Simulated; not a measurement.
TaVN2: convergence with smearing width

The system is TaVN2.

```
Ta V N
1.0
     3.04987    0.00000    0.00000
     0.00000    3.04987    0.00000
     0.00000    0.00000    4.29606
Ta V N
1 1 2
Direct
  0.99986 0.97620 0.00191
  0.49848 0.49410 0.49255
  0.49236 0.50189 0.00492
  0.00716 0.00028 0.49003
```

The cell comes from a database or a generator and needn't be the stable form of this composition.

The cell isn't the ideal one: atoms moved at random, drawn with an rms of 0.05 Å.

| Quantity | Value |
| --- | --- |
| Program | unnamed code |
| Task | convergence study |
| Functional | PBE |
| Potentials or basis | JTH PAW |
| Cutoff | 1410 eV (not typed: the program's choice for these potentials) |
| k mesh | 6 × 6 × 5 |
| Occupations | gaussian, width 0.3 eV |
| Spin | collinear spin, ferromagnetic start |
| Starting moments | [0.0, 2.0, 0.0, 0.0] μB |

These are the settings of the first run; the series varies smearing width, with any setting tied to it.

Hardware: 2 threads of Intel(R) Xeon(R) Platinum 8488C (Sapphire Rapids), with other jobs on the host.

**Question.** The values tried are 0.3 eV, 0.2 eV, 0.15 eV, 0.1 eV, 0.05 eV, 0.025 eV, 0.01 eV, 0.005 eV, loosest first. From which on does the absolute moment stay within 0.02 μB of the tightest run that finished?

**Answer.** From 0.05 eV on.

| smearing width | energy less the tightest run, at zero smearing (meV/atom) | pressure (GPa) | largest force (eV/Å) | absolute moment (μB) | SCF cycles | CPU time (s) | peak memory (GiB) |
| --- | --- | --- | --- | --- | --- | --- | --- |
| 0.3 eV | 0.64 | 1.05 | 1.130 | 1.22 | 12 | 59 | 1.1 |
| 0.2 eV | 0.25 | 0.88 | 1.126 | 1.23 | 11 | 57 | 1.1 |
| 0.15 eV | 0.11 | 0.77 | 1.124 | 1.22 | 11 | 57 | 1.1 |
| 0.1 eV | 0.03 | 0.65 | 1.127 | 1.21 | 11 | 57 | 1.1 |
| 0.05 eV | 0.01 | 0.56 | 1.135 | 1.19 | 11 | 57 | 1.1 |
| 0.025 eV | 0.00 | 0.53 | 1.139 | 1.19 | 13 | 69 | 1.1 |
| 0.01 eV | 0.01 | 0.52 | 1.141 | 1.19 | 14 | 76 | 1.1 |
| 0.005 eV | 0.00 | 0.51 | 1.141 | 1.19 | 13 | 70 | 1.1 |

Against the tightest run, the energy stays within 1 meV/atom from 0.3 eV on; the pressure stays within 0.1 GPa from 0.05 eV on; the largest force stays within 0.005 eV/Å from 0.025 eV on. Narrower smearing needs a denser k mesh, so at a fixed mesh the narrowest width isn't the most accurate. The tightest run that finished is the yardstick and may itself not be fully converged.

The run has no spin-orbit coupling, so splittings on Ta are missing.
